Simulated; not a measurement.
# P4N6O: consecutive steps of a trajectory

The calculation used an electronic-structure code, DFT PBE, scalar-relativistic, plane waves, PAW. Cutoff 420 eV, shifted (0.5, 0.5, 0.5 steps) 2×2×2 k-points, Fermi–Dirac smearing of 0.052 eV. The mesh is coarse. No spin polarisation.

22 atoms, starting at 1.01 times the perfect crystal's volume (space group Pnnm); Langevin thermostat at 600 K (friction 0.02 fs⁻¹), fixed cell; 182 steps of 2 fs. The run is short and not equilibrated.

Positions in Å, velocities in 0.01 Å/fs, forces in eV/Å; dE is the potential energy from the first frame shown.

```xyz
22
Lattice="6.1811 0.0000 0.0000 0.0000 6.9490 0.0000 0.0000 0.0000 6.9146" Properties=species:S:1:pos:R:3:v100:R:3:forces:R:3 pbc="T T T" time_fs=244.00 dE_eV=0.0000 T_K=591
P    -0.2261    3.2626    5.5594    0.3940   -0.2813   -0.0947    3.0387   -0.2684    2.3556
P     2.8288   -0.0219    4.7420    0.0617   -0.0993    0.6588    1.5962   -2.5000    0.6838
P    -0.0992    3.3530    1.3375    0.0994    0.3228   -0.5632    0.8432   -0.8027   -1.5870
P     3.1140   -0.0415    2.2130   -0.2133    0.2038   -0.2525   -1.0931   -1.5597   -2.6308
P     1.6763    2.4007    3.3892   -0.1702   -0.4197    0.5557    1.3536   -0.1183    1.8361
P     4.8387    0.8379   -0.0071   -0.1038    0.0500    0.1082   -1.2180   -1.3444    1.7787
P     4.1829    4.2548    3.4667   -0.1028   -0.4630    0.0707    0.2289    2.3924   -1.6024
P     1.1100    5.8511   -0.0062    0.1006   -0.2717   -0.5417    1.9427   -0.2500   -0.8895
N     1.0167    2.5956    4.7956    0.1308    0.1354   -1.2461   -0.7318    0.3276    0.1061
N     3.9485    0.5365    5.6828    0.0223    0.4312   -0.5121   -0.2982    1.0350   -1.0877
N     4.7176    3.8690    4.8637    0.6472   -0.4209   -0.3617    0.4173    0.0443    1.1506
N     1.7204    6.0335    5.3903   -0.2523   -1.0723   -1.1705   -0.9812   -0.0157    1.3168
N     5.0176    4.2286    2.1106    0.2761   -0.2664   -0.0877    1.3190   -0.5424   -0.5959
N     1.9213    6.1752    1.3202   -0.7323   -0.9833   -0.6720    0.9036    0.0600    0.2218
N     0.9506    2.3559    2.0631    0.2159    0.6980    1.0492   -2.4934    1.6352   -2.8606
N     4.1774    0.8474    1.4428   -0.8909    0.3777    0.2214   -0.6518   -0.6417    0.9706
N     2.3540    0.8716    3.4132   -0.7890    0.3198    0.4027    0.5661    0.0838    1.0380
N     5.5716    2.2797    0.0319   -1.5570   -0.7429   -0.0126   -0.0640    1.7918   -1.6828
N     0.5862    4.2252   -0.0724    0.7059   -0.0117   -0.5108   -0.9322    0.2736    1.4067
N     3.6784    5.8767    3.4916   -0.2872   -0.9028    1.0144   -1.0677    0.9527    0.1265
O     2.9983    3.3295    3.1598   -0.1769    0.7892   -0.4515   -2.1670   -0.9603   -0.0396
O    -0.2576   -0.3298    0.0087    0.0164   -0.2638   -0.3390   -0.5109    0.4072   -0.0152
22
Lattice="6.1811 0.0000 0.0000 0.0000 6.9490 0.0000 0.0000 0.0000 6.9146" Properties=species:S:1:pos:R:3:v100:R:3:forces:R:3 pbc="T T T" time_fs=246.00 dE_eV=0.0858 T_K=579
P    -0.2160    3.2595    5.5592    0.6126   -0.0365    0.0632    2.8096   -0.3317    2.0093
P     2.8300   -0.0254    4.7547    0.0441   -0.2593    0.5926    1.2629   -2.6674    0.0721
P    -0.0975    3.3607    1.3246    0.0771    0.4316   -0.7086    1.0625   -1.1766   -0.9441
P     3.1102   -0.0374    2.2076   -0.1846    0.1928   -0.2714   -1.6821   -2.0498   -1.8618
P     1.6728    2.3904    3.4009   -0.1621   -0.6007    0.5859    1.9489    0.2706    0.7572
P     4.8353    0.8382   -0.0038   -0.2480   -0.0309    0.2097   -1.5301   -1.9812    1.6227
P     4.1799    4.2490    3.4650   -0.1892   -0.1162   -0.2394    0.4175    2.4228   -1.6233
P     1.1121    5.8447   -0.0157    0.0977   -0.3633   -0.4119    1.7440   -0.1206   -1.2588
N     1.0178    2.6006    4.7690   -0.0679    0.3898   -1.3063   -1.4550    0.5882    1.7371
N     3.9488    0.5435    5.6729    0.0254    0.2711   -0.4405   -0.0457    1.1275   -0.5687
N     4.7295    3.8621    4.8553    0.5511   -0.2805   -0.4706    0.5271   -0.0561    1.3112
N     1.7129    6.0093    5.3677   -0.4923   -1.3459   -1.0705   -0.9397    0.1419    1.6365
N     5.0249    4.2239    2.1105    0.4366   -0.1986    0.0719    1.1573   -0.3971   -0.6086
N     1.9067    6.1539    1.3082   -0.6881   -1.1191   -0.4857    1.5162    0.4573    0.8327
N     0.9519    2.3691    2.0804   -0.1111    0.6249    0.6240   -2.9398    1.7421   -3.6989
N     4.1580    0.8551    1.4472   -1.0200    0.3995    0.1871   -0.2726   -0.5640    0.5193
N     2.3389    0.8779    3.4231   -0.6860    0.2486    0.5763    1.0957   -0.7603    0.8002
N     5.5416    2.2677    0.0287   -1.3767   -0.3745   -0.3064    0.7782    2.8598   -1.6465
N     0.5994    4.2248   -0.0811    0.5879   -0.0671   -0.3673   -1.2658   -0.2819    1.3673
N     3.6737    5.8628    3.5131   -0.1929   -0.4468    1.0875   -1.1698    1.5638   -0.4579
O     2.9920    3.3455    3.1518   -0.4670    0.7906   -0.3407   -2.3653   -1.2764   -0.0032
O    -0.2595   -0.3330    0.0027   -0.2171   -0.0505   -0.2637   -0.6541    0.4891    0.0063
22
Lattice="6.1811 0.0000 0.0000 0.0000 6.9490 0.0000 0.0000 0.0000 6.9146" Properties=species:S:1:pos:R:3:v100:R:3:forces:R:3 pbc="T T T" time_fs=248.00 dE_eV=0.1455 T_K=551
P    -0.2021    3.2583    5.5610    0.7539   -0.0799    0.1014    2.1953   -0.2583    1.5779
P     2.8320   -0.0327    4.7658    0.1494   -0.4715    0.5112    0.9108   -2.7791   -0.3962
P    -0.0970    3.3703    1.3097   -0.0216    0.5178   -0.7647    1.2153   -1.5674   -0.3185
P     3.1054   -0.0365    2.2016   -0.3145   -0.1095   -0.3064   -2.1889   -2.3396   -1.1776
P     1.6711    2.3789    3.4149   -0.0036   -0.5387    0.7469    2.1310    0.6423   -1.1569
P     4.8292    0.8376    0.0005   -0.3701   -0.0417    0.2193   -1.6516   -2.3219    1.4025
P     4.1766    4.2493    3.4640   -0.1364    0.1332    0.1364    0.5178    2.1834   -1.7970
P     1.1160    5.8381   -0.0243    0.2820   -0.2905   -0.4592    1.3601    0.0090   -1.5566
N     1.0144    2.6101    4.7448   -0.3148    0.5739   -1.0074   -2.0452    0.7791    3.2963
N     3.9506    0.5498    5.6618    0.1693    0.3689   -0.6394    0.0964    1.1652   -0.1333
N     4.7397    3.8564    4.8448    0.4879   -0.2944   -0.5546    0.7806   -0.1931    1.5890
N     1.7031    5.9841    5.3480   -0.4745   -1.1506   -0.8808   -0.7651    0.3621    1.8358
N     5.0359    4.2201    2.1108    0.6404   -0.1573   -0.0292    0.7597   -0.1400   -0.4752
N     1.8938    6.1343    1.2997   -0.5754   -0.8226   -0.3356    1.9882    0.7645    1.3074
N     0.9434    2.3832    2.0883   -0.7257    0.7757    0.1781   -2.7375    1.6432   -3.5970
N     4.1393    0.8605    1.4508   -0.8271    0.1434    0.1540    0.0513   -0.4621    0.1451
N     2.3278    0.8821    3.4342   -0.3956    0.1222    0.5161    1.4651   -1.4672    0.5543
N     5.5133    2.2639    0.0205   -1.4129    0.0332   -0.4989    1.3627    3.5148   -1.5361
N     0.6119    4.2208   -0.0867    0.6554   -0.3481   -0.1942   -1.4897   -0.5386    1.2710
N     3.6676    5.8557    3.5315   -0.4173   -0.2431    0.7270   -1.1837    1.8890   -0.9213
O     2.9797    3.3582    3.1459   -0.7516    0.4763   -0.2462   -2.2120   -1.3005    0.0502
O    -0.2643   -0.3328   -0.0027   -0.2507    0.0649   -0.2786   -0.5608    0.4151    0.0363
22
Lattice="6.1811 0.0000 0.0000 0.0000 6.9490 0.0000 0.0000 0.0000 6.9146" Properties=species:S:1:pos:R:3:v100:R:3:forces:R:3 pbc="T T T" time_fs=250.00 dE_eV=0.1046 T_K=543
P    -0.1845    3.2564    5.5634    0.9808   -0.1074    0.1304    1.3754   -0.1099    1.2927
P     2.8341   -0.0448    4.7756    0.0544   -0.7298    0.4566    0.7484   -2.6404   -0.7780
P    -0.0968    3.3812    1.2935    0.0498    0.5625   -0.8335    1.2801   -1.9695    0.2140
P     3.0992   -0.0386    2.1948   -0.3133   -0.1062   -0.3553   -2.5226   -2.3983   -0.5905
P     1.6734    2.3710    3.4285    0.2275   -0.2489    0.5544    1.9685    0.8401   -3.3145
P     4.8219    0.8359    0.0071   -0.3535   -0.1296    0.4239   -1.5723   -2.2797    1.0662
P     4.1753    4.2524    3.4661    0.0065    0.1647    0.0648    0.6084    1.8023   -1.9448
P     1.1238    5.8321   -0.0331    0.4826   -0.3147   -0.4233    0.7799    0.0673   -1.6327
N     1.0067    2.6231    4.7248   -0.4729    0.7281   -0.9089   -2.3077    0.8237    4.4037
N     3.9546    0.5557    5.6503    0.2327    0.2094   -0.4898    0.0938    1.1186    0.1862
N     4.7510    3.8505    4.8407    0.6453   -0.2983    0.1417    0.8071   -0.1691    1.5451
N     1.6920    5.9657    5.3353   -0.6217   -0.6867   -0.3943   -0.5572    0.5084    1.9001
N     5.0486    4.2178    2.1114    0.5893   -0.0517    0.1010    0.2100    0.1773   -0.2010
N     1.8835    6.1192    1.2961   -0.4308   -0.6788   -0.0048    2.2575    0.9416    1.5364
N     0.9285    2.3975    2.0881   -0.7190    0.6371   -0.1477   -2.0833    1.3770   -2.8372
N     4.1236    0.8655    1.4541   -0.7296    0.3595    0.1575    0.2501   -0.3988   -0.0807
N     2.3223    0.8834    3.4451   -0.1455   -0.0165    0.5581    1.6075   -1.8888    0.3452
N     5.4865    2.2699    0.0075   -1.2506    0.5727   -0.7910    1.6625    3.5912   -1.3134
N     0.6219    4.2118   -0.0916    0.3373   -0.5397   -0.3026   -1.5077   -0.3848    1.1883
N     3.6574    5.8550    3.5436   -0.5928    0.1752    0.4630   -1.0751    1.8458   -1.2103
O     2.9628    3.3688    3.1426   -0.9150    0.5908   -0.0789   -1.7592   -1.0832    0.1343
O    -0.2718   -0.3320   -0.0095   -0.4802    0.0122   -0.3945   -0.2643    0.2293    0.0905
22
Lattice="6.1811 0.0000 0.0000 0.0000 6.9490 0.0000 0.0000 0.0000 6.9146" Properties=species:S:1:pos:R:3:v100:R:3:forces:R:3 pbc="T T T" time_fs=252.00 dE_eV=-0.0642 T_K=621
P    -0.1644    3.2534    5.5666    0.9970   -0.1846    0.1873    0.4194    0.0929    1.1874
P     2.8361   -0.0620    4.7862    0.1451   -0.9848    0.5833    0.7441   -2.2667   -1.1515
P    -0.0937    3.3902    1.2760    0.2474    0.3280   -0.9023    1.0778   -2.2274    0.6468
P     3.0911   -0.0410    2.1883   -0.5063   -0.1263   -0.2726   -2.7410   -2.3848   -0.0523
P     1.6777    2.3662    3.4367    0.1927   -0.2245    0.2133    1.5469    0.8689   -4.7066
P     4.8147    0.8306    0.0167   -0.3662   -0.3811    0.5317   -1.3939   -1.7853    0.6401
P     4.1761    4.2570    3.4668    0.0781    0.2830    0.0207    0.8044    1.3409   -1.5940
P     1.1341    5.8270   -0.0427    0.5250   -0.1970   -0.5239    0.1953    0.0246   -1.2693
N     0.9950    2.6385    4.7112   -0.6723    0.7953   -0.4423   -1.9489    0.5770    4.5312
N     3.9571    0.5604    5.6417    0.0042    0.2528   -0.3514    0.0307    1.0102    0.4524
N     4.7644    3.8431    4.8479    0.6584   -0.4225    0.5289    0.3386    0.1663    0.8116
N     1.6811    5.9518    5.3325   -0.4498   -0.6945    0.1071   -0.3065    0.5994    1.7245
N     5.0626    4.2184    2.1143    0.7842    0.1217    0.2043   -0.2310    0.3915   -0.0209
N     1.8776    6.1062    1.2995   -0.1580   -0.6215    0.3357    2.2448    0.9837    1.4040
N     0.9136    2.4103    2.0790   -0.7163    0.6187   -0.6982   -1.2775    0.9905   -1.8706
N     4.1069    0.8711    1.4579   -0.9262    0.2124    0.2123    0.4769   -0.3067   -0.2904
N     2.3235    0.8811    3.4553    0.2564   -0.2210    0.4508    1.4638   -1.9168    0.2181
N     5.4629    2.2828   -0.0106   -1.1098    0.6880   -0.9859    1.7039    3.0947   -0.8902
N     0.6254    4.2016   -0.0961    0.0302   -0.4543   -0.1471   -1.3028    0.0564    1.1691
N     3.6451    5.8624    3.5487   -0.6227    0.5327    0.0337   -0.8514    1.4042   -1.3266
O     2.9407    3.3793    3.1444   -1.2595    0.4825    0.2618   -1.1183   -0.7142    0.2088
O    -0.2809   -0.3313   -0.0180   -0.4109    0.0393   -0.4502    0.1248    0.0007    0.1784
22
Lattice="6.1811 0.0000 0.0000 0.0000 6.9490 0.0000 0.0000 0.0000 6.9146" Properties=species:S:1:pos:R:3:v100:R:3:forces:R:3 pbc="T T T" time_fs=254.00 dE_eV=-0.2939 T_K=687
P    -0.1449    3.2497    5.5723    0.9207   -0.1693    0.3869   -0.7409    0.4880    1.2363
P     2.8400   -0.0857    4.7967    0.2443   -1.3602    0.4650    0.8172   -1.6518   -1.5032
P    -0.0888    3.3947    1.2601    0.2311    0.1197   -0.6761    0.5550   -2.1658    0.9038
P     3.0799   -0.0456    2.1832   -0.6089   -0.3262   -0.2256   -2.8002   -2.2114    0.3483
P     1.6821    2.3634    3.4379    0.2195   -0.0531   -0.0929    0.7306    0.8634   -4.8404
P     4.8063    0.8227    0.0257   -0.4652   -0.3854    0.3506   -1.1239   -0.9004    0.2823
P     4.1764    4.2635    3.4661   -0.0315    0.3576   -0.0758    1.1418    0.8187   -0.9869
P     1.1448    5.8238   -0.0560    0.5317   -0.1277   -0.7794   -0.3140   -0.1255   -0.2606
N     0.9789    2.6554    4.7089   -0.8462    0.8477    0.1195   -0.6897   -0.1035    3.2695
N     3.9600    0.5673    5.6325    0.2802    0.4323   -0.5611   -0.1389    0.8161    0.6042
N     4.7773    3.8375    4.8616    0.5842   -0.0978    0.7655   -0.3630    0.6491   -0.1900
N     1.6726    5.9379    5.3373   -0.3834   -0.6917    0.3422    0.0411    0.6930    1.2414
N     5.0777    4.2226    2.1199    0.6973    0.3105    0.3597   -0.5557    0.4806    0.0530
N     1.8779    6.0960    1.3084    0.1663   -0.4035    0.5131    1.8974    0.8688    0.8479
N     0.8971    2.4230    2.0639   -0.8663    0.6147   -0.7380   -0.3392    0.4369   -0.7680
N     4.0890    0.8752    1.4604   -0.8442    0.1998    0.0223    0.6924   -0.2183   -0.4667
N     2.3284    0.8760    3.4665    0.2041   -0.2699    0.6683    1.1315   -1.6855    0.1200
N     5.4476    2.3010   -0.0303   -0.4351    1.0646   -0.9477    1.4436    2.0907   -0.2783
N     0.6252    4.1929   -0.0973   -0.0312   -0.3740    0.0215   -0.9654    0.6600    1.1781
N     3.6311    5.8745    3.5473   -0.7550    0.6247   -0.1704   -0.5729    0.7308   -1.2963
O     2.9155    3.3876    3.1512   -1.2178    0.3737    0.4208   -0.4228   -0.2659    0.2322
O    -0.2896   -0.3276   -0.0292   -0.4346    0.3144   -0.6639    0.5760   -0.2681    0.2735
22
Lattice="6.1811 0.0000 0.0000 0.0000 6.9490 0.0000 0.0000 0.0000 6.9146" Properties=species:S:1:pos:R:3:v100:R:3:forces:R:3 pbc="T T T" time_fs=256.00 dE_eV=-0.4000 T_K=761
P    -0.1274    3.2483    5.5810    0.7837    0.0417    0.4869   -2.0271    1.0963    1.2953
P     2.8456   -0.1139    4.8045    0.3248   -1.4405    0.3109    1.0066   -0.8810   -1.6479
P    -0.0838    3.3956    1.2465    0.2493   -0.0180   -0.6879   -0.1646   -1.8326    0.9973
P     3.0657   -0.0529    2.1772   -0.8113   -0.3933   -0.3654   -2.5450   -1.8242    0.6423
P     1.6876    2.3620    3.4325    0.2971   -0.0940   -0.4198   -0.3171    0.8073   -3.9479
P     4.7971    0.8127    0.0324   -0.4428   -0.5752    0.3154   -0.7433    0.2641    0.0302
P     4.1773    4.2710    3.4629    0.1351    0.3761   -0.2189    1.5237    0.3367   -0.2500
P     1.1540    5.8222   -0.0715    0.3690   -0.0356   -0.7175   -0.7706   -0.3383    1.3079
N     0.9599    2.6725    4.7150   -0.9176    0.7836    0.3353    1.2591   -1.1238    1.0234
N     3.9676    0.5771    5.6233    0.4495    0.5187   -0.3655   -0.6037    0.4594    0.4490
N     4.7868    3.8355    4.8780    0.3246   -0.0686    0.8159   -1.0571    1.1330   -1.1584
N     1.6643    5.9220    5.3480   -0.3988   -0.8780    0.6684    0.6131    0.8925    0.3549
N     5.0893    4.2297    2.1257    0.4552    0.3953    0.2219   -0.7014    0.4592   -0.0247
N     1.8845    6.0903    1.3226    0.4473   -0.1837    0.8388    1.2272    0.5775   -0.0837
N     0.8780    2.4342    2.0502   -0.9848    0.4601   -0.5584    0.5962   -0.1975    0.2397
N     4.0729    0.8784    1.4598   -0.7662    0.1248   -0.0900    0.7953   -0.1985   -0.5137
N     2.3383    0.8663    3.4755    0.7579   -0.6608    0.2199    0.6217   -1.1456    0.0772
N     5.4442    2.3271   -0.0515    0.0545    1.4341   -1.1084    0.8555    0.5930    0.5892
N     0.6229    4.1881   -0.0959   -0.1649   -0.0568    0.1255   -0.5406    1.3417    1.2565
N     3.6168    5.8865    3.5432   -0.6551    0.5303   -0.2353   -0.2643   -0.0241   -1.2184
O     2.8910    3.3948    3.1603   -1.1952    0.3709    0.4890    0.1867    0.1449    0.1951
O    -0.2967   -0.3216   -0.0431   -0.2436    0.2682   -0.7144    1.0498   -0.5400    0.3868
```

Question: What is the next frame? The thermostat's random kicks make it one of many possible.

Answer:
```xyz
22
Lattice="6.1811 0.0000 0.0000 0.0000 6.9490 0.0000 0.0000 0.0000 6.9146" Properties=species:S:1:pos:R:3:v100:R:3:forces:R:3 pbc="T T T" time_fs=258.00 dE_eV=-0.2309 T_K=757
P    -0.1136    3.2490    5.5923    0.5670    0.0549    0.6279   -3.0976    1.7682    1.0508
P     2.8529   -0.1429    4.8106    0.4167   -1.4347    0.2911    1.2866   -0.1417   -1.6452
P    -0.0783    3.3939    1.2335    0.2662   -0.1287   -0.6127   -1.0372   -1.2948    1.0248
P     3.0471   -0.0606    2.1708   -1.0246   -0.3595   -0.2661   -1.8562   -1.3081    0.9155
P     1.6920    2.3580    3.4221    0.1199   -0.3100   -0.5884   -1.1443    0.6852   -2.8014
P     4.7879    0.8015    0.0384   -0.4663   -0.5173    0.2755   -0.3996    1.2587   -0.1233
P     4.1807    4.2776    3.4589    0.2086    0.2735   -0.1646    1.7353   -0.0028    0.3190
P     1.1624    5.8202   -0.0843    0.4584   -0.1702   -0.5102   -1.2702   -0.4870    3.0161
N     0.9443    2.6888    4.7216   -0.5182    0.7894    0.1815    3.0412   -2.0868   -1.0886
N     3.9773    0.5887    5.6170    0.4767    0.6091   -0.2884   -1.2217    0.0081    0.0832
N     4.7921    3.8349    4.8911    0.1695    0.0303    0.4490   -1.5187    1.5000   -1.8230
N     1.6594    5.9053    5.3635   -0.0487   -0.7806    0.7975    1.3147    1.1407   -0.8211
N     5.0969    4.2379    2.1295    0.3047    0.4154    0.1355   -0.6758    0.3463   -0.2275
N     1.8954    6.0868    1.3387    0.5820   -0.1982    0.7043    0.3660    0.1609   -1.1247
N     0.8562    2.4427    2.0396   -1.1289    0.3415   -0.4457    1.4936   -0.8888    1.0817
N     4.0586    0.8821    1.4584   -0.6599    0.2391   -0.0481    0.7876   -0.2547   -0.4835
N     2.3561    0.8492    3.4828    0.9637   -0.9851    0.5125   -0.1281   -0.2060    0.0323
N     5.4433    2.3551   -0.0753   -0.1907    1.2699   -1.1933    0.2488   -0.8861    1.6913
N     0.6174    4.1914   -0.0927   -0.3597    0.4168    0.1998   -0.1322    1.8011    1.3544
N     3.6053    5.8989    3.5345   -0.4711    0.6457   -0.6196    0.0741   -0.8639   -1.0492
O     2.8681    3.4011    3.1708   -1.0614    0.2788    0.5551    0.6841    0.4692    0.1061
O    -0.3020   -0.3179   -0.0584   -0.2581    0.0903   -0.8095    1.4496   -0.7177    0.5126
```

Cost: 1 run of about 31 core-minutes (earlier runs that led there not counted), on Arm Neoverse V1 (shared hosts).